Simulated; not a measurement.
# NbW (Cmmm): notebook

One crystal, NbW, is run at these levels: LDA; tasks: single point, equation of state.

Program: an electronic-structure code. These are calculated values, not measurements. Logs are shortened: lines on timing, memory, paths and dates and some standing lists are left out, and cuts for length are marked.

### Step 1. Starting point

Symmetry: Cmmm, No. 65, orthorhombic system. The conventional cell has a = 3.235 Å, b = 4.547 Å, c = 4.598 Å, α = 90.00°, β = 90.00°, γ = 90.00°. W (site symmetry mmm) has 4 W at 2.79 Å and 4 Nb at 2.81 Å as nearest neighbours. Nb (site symmetry mmm) is surrounded by 4 Nb at 2.79 Å and 4 W at 2.81 Å.

The cell comes from a database or a generator and needn't be the stable form of this composition.

### Step 2. Single point, LDA, 15.90 Å³/atom (volume scaled by 0.94)

Input file input.yaml:

```yaml
crystal:
  lattice:
    - [1.5844112251, -2.2272132877, 0.0]
    - [1.5844112251, 2.2272132877, 0.0]
    - [0.0, 0.0, 4.5046214937]
  atoms:
    - { symbol: W, position: [0.5, 0.5, 0.5] }
    - { symbol: Nb, position: [0.0, 0.0, 0.0] }
kpoints:
  mp_grid: { grid: [10, 10, 6] }
scf:
  occupations: { method: fermi_dirac, width: 0.05 }
hamiltonian:
  xc: lda
  pseudopotentials: { kind: all_electron, lapw: { basis_error: 0.001 } }
output:
  forces: true
  stress: true
  eigenvalues: true
```

Potentials or basis: all-electron LAPW, scalar-relativistic.

Launch:

```sh
$ dft run input.yaml --threads 1 --pin off --max-ram 3072MiB --backend cpu --events-out ev --progress --plain --runs-dir out
```

What it wrote:

```text
Warning: RAYON_NUM_THREADS=1 ignored (pool sized by the plan → 1); use --threads N
LAPW: plane waves up to 8.696 Å⁻¹, error target 1.0e-3 eV per atom; small_component_spin mean_spin; Nb in spheres of 1.367 Å, 29 of its electrons in bands, Dirac shells []; W in spheres of 1.367 Å, 44 of its electrons in bands, Dirac shells [] (how accurate: hamiltonian.pseudopotentials.lapw.basis_error, Limitations)
Engine: dft, x86_64-unknown-linux-gnu
Pseudopotentials: kind: all_electron
Pseudopotential: W, LAPW, valence charge 44, lapw/all_electron/scalar/gaussian/W, Koelling and Harmon's equation, gaussian nucleus
Pseudopotential: Nb, LAPW, valence charge 29, lapw/all_electron/scalar/gaussian/Nb, Koelling and Harmon's equation, gaussian nucleus
Functional definition: SPW92
  exchange = slater_x
  correlation = pw_c
Crystal: 2 atoms, lattice volume = 31.792 Å³
Basis set: ecut = 288.13020599525794 eV, 355 PW (Γ), exchange–correlation at level 2
Bands: 44, of which v1, the nominal top of the filled ones, is band 37 counted from 1 (36 counted from 0)
Symmetry: 8 space group operations
Space group: Cmmm (ITA 65), of the structure as read, at distance tolerance 3.2e-5 Å
k-points: 124 of 600
Non-local potential: W, projectors of the file, none
Non-local potential: Nb, projectors of the file, none
Initial density: superposition of atomic densities (chi_scale 0.1, normalization cell, long waves kept (reshape's long-wave potential 0.00 eV rms))
Initial wavefunctions: plane waves of lowest kinetic energy (no species holds an atomic orbital)
Functional: x = slater, c = lda
iter 1 solved again at ethr=2.15e-3 eV; its pass at ethr=1.00e-1 eV (dr2=1.57e0 eV) is discarded
SCF iter   1: F=—  HF=-542784.519376 eV  |F-HF|=—  |Δ(HF+E_count)|=         —  Δρ=5.08e-2  dr2=1.57e0  ethr=2.15e-3  ⟨swp⟩=2.0  Hψ=32707  notcnv=0
preconditioner: auto → Kerker (q_TF=auto, 3.134 Å⁻¹)  [metal: Δε(μ)=0.021 eV  Ē_g=27.128 eV  σ=0.050 eV  W_gap=0.10  n_scr=18 (ndim 8)  ℏωp=40.1 eV  f_vac=0.000  D(μ)=1.78/eV (n_scr^D=22)]
iter 2 solved again at ethr=1.37e-4 eV; its pass at ethr=2.15e-3 eV (dr2=1.00e-1 eV) is discarded
SCF iter   2: F=—  HF=-542783.761653 eV  |F-HF|=—  |Δ(HF+E_count)|=   7.58e-1  Δρ=1.96e-2  dr2=1.00e-1  ethr=1.37e-4  ⟨swp⟩=2.0  Hψ=27591  notcnv=0
SCF iter   3: F=—  HF=-542783.716896 eV  |F-HF|=—  |Δ(HF+E_count)|=   4.48e-2  Δρ=1.50e-2  dr2=1.05e-1  ethr=1.37e-4  ⟨swp⟩=2.0  Hψ=16696  notcnv=0
SCF iter   4: F=—  HF=-542783.705368 eV  |F-HF|=—  |Δ(HF+E_count)|=         —  Δρ=8.83e-3  dr2=2.60e-2  ethr=1.37e-4  ⟨swp⟩=2.0  Hψ=14231  notcnv=0
the basis was enlarged: its passes take 310.5 KiB over the memory plan, 1 of 1 planned eigensolver slots
SCF iter   5: F=—  HF=-542783.700118 eV  |F-HF|=—  |Δ(HF+E_count)|=   5.25e-3  Δρ=4.45e-3  dr2=9.78e-3  ethr=3.56e-5  ⟨swp⟩=2.0  Hψ=16170  notcnv=0
SCF iter   6: F=—  HF=-542783.698707 eV  |F-HF|=—  |Δ(HF+E_count)|=   1.41e-3  Δρ=1.58e-3  dr2=1.01e-3  ethr=1.34e-5  ⟨swp⟩=2.0  Hψ=15774  notcnv=0
SCF iter   7: F=—  HF=-542783.698723 eV  |F-HF|=—  |Δ(HF+E_count)|=   1.63e-5  Δρ=5.86e-4  dr2=1.71e-4  ethr=1.39e-6  ⟨swp⟩=2.0  Hψ=16206  notcnv=0
SCF iter   8: F=—  HF=-542783.698700 eV  |F-HF|=—  |Δ(HF+E_count)|=   2.31e-5  Δρ=1.80e-4  dr2=6.31e-6  ethr=2.34e-7  ⟨swp⟩=2.0  Hψ=16206  notcnv=0
SCF iter   9: F=—  HF=-542783.698701 eV  |F-HF|=—  |Δ(HF+E_count)|=   6.71e-7  Δρ=2.30e-5  dr2=2.40e-7  ethr=8.65e-9  ⟨swp⟩=2.0  Hψ=16206  notcnv=0
SCF iter  10: F=-542783.698701 eV  HF=-542783.698701 eV  |F-HF|=1.15e-8  |Δ(HF+E_count)|=   2.70e-8  Δρ=6.83e-6  dr2=1.85e-8  ethr=3.29e-10  ⟨swp⟩=2.0  Hψ=16206  notcnv=0
SCF 1 converged in 10 iterations: F = -542783.698701 eV  dr2 = 1.85e-8
SCF converged after 10 iterations
Free energy (F): -542783.698701 eV
Harris-Foulkes:  -542783.698701 eV  (|F-HF|=1.15e-8)
Internal energy: -542783.686283 eV  (E = F + TS)
E sigma→0 (E₀):  -542783.692492 eV
Entropy (-TS):   -0.012418 eV (-6.209 meV/atom)
Fermi energy:    25.391461 eV
--- Per-component energies (eV) ---
  E_band       = -8003.837012
  E_kinetic    = 598865.741163
  E_xc         = -11707.514982
  E_electrostatic = -1129941.912464  (all electrons and nuclei)
  E_smearing   = -0.012418  (= −TS)
  E_closure    = 0.000000  (closes the sum)
  E_atoms      = -542759.690520  (free atoms, spherical and without spin; not in F)
  Σ components = -542783.698701   (vs F -542783.698701, Δ=0.00e0)
  Basis errors (estimates in eV, not in F): energy 1.8e-4 per atom: plane waves 1.4e-4 (7.3e-5 summed), levels above the bands 5.8e-87, relativity 1.1e-8, radial functions 4.4e-5, core shells 4.8e-7; eigenvalues (radial functions only) 2.0e-6; not estimated: angular momenta, meshes, grids; target (lapw.basis_error) 1.0e-3; muffin-tin radii Nb 1.367 Å, W 1.367 Å
--- Forces (eV/Å), atoms counted from 1 ---
  atom   1  W     -0.00000000     0.00000000     0.00000000
  atom   2  Nb     0.00000000     0.00000000     0.00000000
  max |Σ_I F_I| component: 7.89e-31 eV/Å
--- Stress (GPa, compression-positive) ---
        3.432934       0.000000       0.000000
        0.000000       4.346603       0.000000
        0.000000       0.000000       3.381328
  P = ⅓ Tr σ = 3.7203 GPa (37.203 kbar)
--- Band table (eV; the first three rows and the last of 124) ---
  k-point 0: bands = ["-390.9475", "-390.9444", "-390.9439", "-316.1856", "-316.1841", "-316.1824", "-206.5672", "-206.5611", "-206.5322", "-206.5307", "-206.5304", "-166.4484", "-166.4443", "-166.4249", "-166.4248", "-166.4246", "-47.9142", "-28.6262", "-12.3045", "-11.8048", "-11.5672", "-4.7596", "-4.1184", "-3.8312", "-2.1631", "-2.1557", "-2.1499", "-2.1481", "-2.1453", "-2.1385", "-2.0899", "17.5581", "20.6291", "22.7553", "25.1772", "25.2083", "25.2756", "27.5215", "28.3252", "28.4610", "28.9863", "29.7107", "32.4367", "37.5279"]
  k-point 1: bands = ["-390.9475", "-390.9444", "-390.9439", "-316.1856", "-316.1841", "-316.1824", "-206.5672", "-206.5611", "-206.5322", "-206.5307", "-206.5304", "-166.4484", "-166.4443", "-166.4249", "-166.4248", "-166.4246", "-47.9142", "-28.6273", "-12.2883", "-11.8038", "-11.5671", "-4.7945", "-4.1211", "-3.8310", "-2.1632", "-2.1559", "-2.1505", "-2.1481", "-2.1456", "-2.1385", "-2.0906", "17.8571", "20.7448", "22.8665", "24.9918", "25.1412", "25.5906", "26.6499", "28.1622", "28.4543", "28.9299", "29.5829", "31.5975", "38.0113"]
  k-point 2: bands = ["-390.9475", "-390.9444", "-390.9439", "-316.1856", "-316.1841", "-316.1824", "-206.5672", "-206.5611", "-206.5322", "-206.5307", "-206.5304", "-166.4484", "-166.4443", "-166.4249", "-166.4248", "-166.4246", "-47.9141", "-28.6294", "-12.2554", "-11.8018", "-11.5670", "-4.8644", "-4.1267", "-3.8306", "-2.1635", "-2.1565", "-2.1518", "-2.1481", "-2.1462", "-2.1385", "-2.0920", "18.5903", "20.9724", "23.1641", "24.5518", "24.8204", "25.3152", "26.5023", "27.8042", "28.4507", "28.6714", "29.3361", "29.8447", "39.2413"]
  k-point 123: bands = ["-390.9475", "-390.9444", "-390.9439", "-316.1856", "-316.1841", "-316.1824", "-206.5672", "-206.5611", "-206.5322", "-206.5306", "-206.5304", "-166.4484", "-166.4443", "-166.4249", "-166.4248", "-166.4246", "-47.7912", "-28.2730", "-12.6985", "-12.2751", "-12.0378", "-5.5326", "-4.8305", "-4.5371", "-2.1673", "-2.1669", "-2.1632", "-2.1353", "-2.1298", "-2.1226", "-2.1222", "21.2760", "21.8948", "22.6703", "22.9217", "25.4468", "26.0405", "26.1847", "27.2365", "31.7619", "32.4016", "33.4441", "34.6319", "36.3395"]
```

Wall time 48 s (1 thread of AMD EPYC 7R43 (Zen 3), shared host); peak memory 0.66 GiB.

What came out:

```
Free energy            : -542783.6987 eV
Pressure               : 3.7 GPa
Band gap on the k mesh : none (metal or under the smearing width)
```

### Step 3. Single point, LDA, 16.23 Å³/atom (volume scaled by 0.96)

input.yaml, as its differences from that of step 2:

```diff
@@ -2,5 +2,5 @@
   lattice:
-    - [1.5844112251, -2.2272132877, 0.0]
-    - [1.5844112251, 2.2272132877, 0.0]
-    - [0.0, 0.0, 4.5046214937]
+    - [1.5955694183, -2.2428984051, 0.0]
+    - [1.5955694183, 2.2428984051, 0.0]
+    - [0.0, 0.0, 4.5363452254]
   atoms:
```

Potentials or basis: all-electron LAPW, scalar-relativistic.

Launch:

```sh
$ dft run input.yaml --threads 1 --pin off --max-ram 3072MiB --backend cpu --events-out ev --progress --plain --runs-dir out
```

It took 45 s on 1 thread of AMD EPYC 7R43 (Zen 3), shared host; peak memory 0.64 GiB.

It converged, with:

- Free energy: -542783.7024 eV
- Pressure: -1.9 GPa
- Band gap on the k mesh: none (metal or under the smearing width)

### Step 4. Single point, LDA, 16.57 Å³/atom (volume scaled by 0.98)

input.yaml, as its differences from that of step 3:

```diff
@@ -2,5 +2,5 @@
   lattice:
-    - [1.5955694183, -2.2428984051, 0.0]
-    - [1.5955694183, 2.2428984051, 0.0]
-    - [0.0, 0.0, 4.5363452254]
+    - [1.606573693, -2.2583671588, 0.0]
+    - [1.606573693, 2.2583671588, 0.0]
+    - [0.0, 0.0, 4.5676313536]
   atoms:
```

Launch:

```sh
$ dft run input.yaml --threads 1 --pin off --max-ram 3072MiB --backend cpu --events-out ev --progress --plain --runs-dir out
```

Wall time 43 s (1 thread of AMD EPYC 7R43 (Zen 3), shared host); peak memory 0.66 GiB.

Results (log left out):

```
Free energy            : -542783.6838 eV
Pressure               : -6.9 GPa
Band gap on the k mesh : none (metal or under the smearing width)
```

### Step 5. Single point, LDA, 16.91 Å³/atom

input.yaml, as its differences from that of step 4:

```diff
@@ -2,5 +2,5 @@
   lattice:
-    - [1.606573693, -2.2583671588, 0.0]
-    - [1.606573693, 2.2583671588, 0.0]
-    - [0.0, 0.0, 4.5676313536]
+    - [1.61742925, -2.2736268592, 0.0]
+    - [1.61742925, 2.2736268592, 0.0]
+    - [0.0, 0.0, 4.5984946638]
   atoms:
```

Launch:

```sh
$ dft run input.yaml --threads 1 --pin off --max-ram 3072MiB --backend cpu --events-out ev --progress --plain --runs-dir out
```

Run time: 39 s. Hardware: 1 thread of AMD EPYC 7R43 (Zen 3), shared host; peak memory 0.64 GiB.

It converged, with:

```yaml
Free_energy: -542783.6451 eV
Pressure: -11.4 GPa
Band_gap_on_the_k_mesh: none (metal or under the smearing width)
```

### Step 6. Single point, LDA, 17.25 Å³/atom (volume scaled by 1.02)

input.yaml, as its differences from that of step 5:

```diff
@@ -2,5 +2,5 @@
   lattice:
-    - [1.61742925, -2.2736268592, 0.0]
-    - [1.61742925, 2.2736268592, 0.0]
-    - [0.0, 0.0, 4.5984946638]
+    - [1.6281410142, -2.2886844295, 0.0]
+    - [1.6281410142, 2.2886844295, 0.0]
+    - [0.0, 0.0, 4.6289491584]
   atoms:
```

Potentials or basis: all-electron LAPW, scalar-relativistic.

Launch:

```sh
$ dft run input.yaml --threads 1 --pin off --max-ram 3072MiB --backend cpu --events-out ev --progress --plain --runs-dir out
```

Wall time 39 s (1 thread of AMD EPYC 7R43 (Zen 3), shared host); peak memory 0.65 GiB.

The run converged. Its results:

| Item | Value |
| --- | --- |
| Free energy | -542783.5884 eV |
| Pressure | -15.4 GPa |
| Band gap on the k mesh | none (metal or under the smearing width) |

### Step 7. Single point, LDA, 17.59 Å³/atom (volume scaled by 1.04)

input.yaml, as its differences from that of step 6:

```diff
@@ -2,5 +2,5 @@
   lattice:
-    - [1.6281410142, -2.2886844295, 0.0]
-    - [1.6281410142, 2.2886844295, 0.0]
-    - [0.0, 0.0, 4.6289491584]
+    - [1.6387136547, -2.3035464332, 0.0]
+    - [1.6387136547, 2.3035464332, 0.0]
+    - [0.0, 0.0, 4.659008112]
   atoms:
```

Launch:

```sh
$ dft run input.yaml --threads 1 --pin off --max-ram 3072MiB --backend cpu --events-out ev --progress --plain --runs-dir out
```

It took 42 s on 1 thread of AMD EPYC 7R43 (Zen 3), shared host; peak memory 0.65 GiB.

It converged, with:

```yaml
Free_energy: -542783.5154 eV
Pressure: -19.1 GPa
Band_gap_on_the_k_mesh: none (metal or under the smearing width)
```

### Step 8. Single point, LDA, 17.93 Å³/atom (volume scaled by 1.06)

input.yaml, as its differences from that of step 7:

```diff
@@ -2,5 +2,5 @@
   lattice:
-    - [1.6387136547, -2.3035464332, 0.0]
-    - [1.6387136547, 2.3035464332, 0.0]
-    - [0.0, 0.0, 4.659008112]
+    - [1.6491516027, -2.318219099, 0.0]
+    - [1.6491516027, 2.318219099, 0.0]
+    - [0.0, 0.0, 4.6886841231]
   atoms:
```

Launch:

```sh
$ dft run input.yaml --threads 1 --pin off --max-ram 3072MiB --backend cpu --events-out ev --progress --plain --runs-dir out
```

Run time: 45 s. Hardware: 1 thread of AMD EPYC 7R43 (Zen 3), shared host; peak memory 0.64 GiB.

Results (log left out):

```
Free energy            : -542783.4280 eV
Pressure               : -22.3 GPa
Band gap on the k mesh : none (metal or under the smearing width)
```

### Step 9. Equation of state, LDA

Potentials or basis: all-electron LAPW, scalar-relativistic.

This step only gathers the single runs of the series.

Results:

- Equilibrium volume: 16.12 Å³/atom
- Bulk modulus at fixed shape and positions: 262 GPa
- Pressure derivative of the bulk modulus: 4.1

Energy against volume, from the lowest point:
| volume (Å³/atom) | energy (meV/atom) |
| --- | --- |
| 15.896 | 1.86 |
| 16.234 | 0.00 |
| 16.572 | 9.30 |
| 16.911 | 28.65 |
| 17.249 | 57.02 |
| 17.587 | 93.49 |
| 17.925 | 137.23 |

Caveat: the cell was scaled at fixed shape and fractional positions, which overstates the stiffness of a crystal with free parameters, most of all of layers and chains. Spin-orbit coupling is left out, which matters for the levels of W.
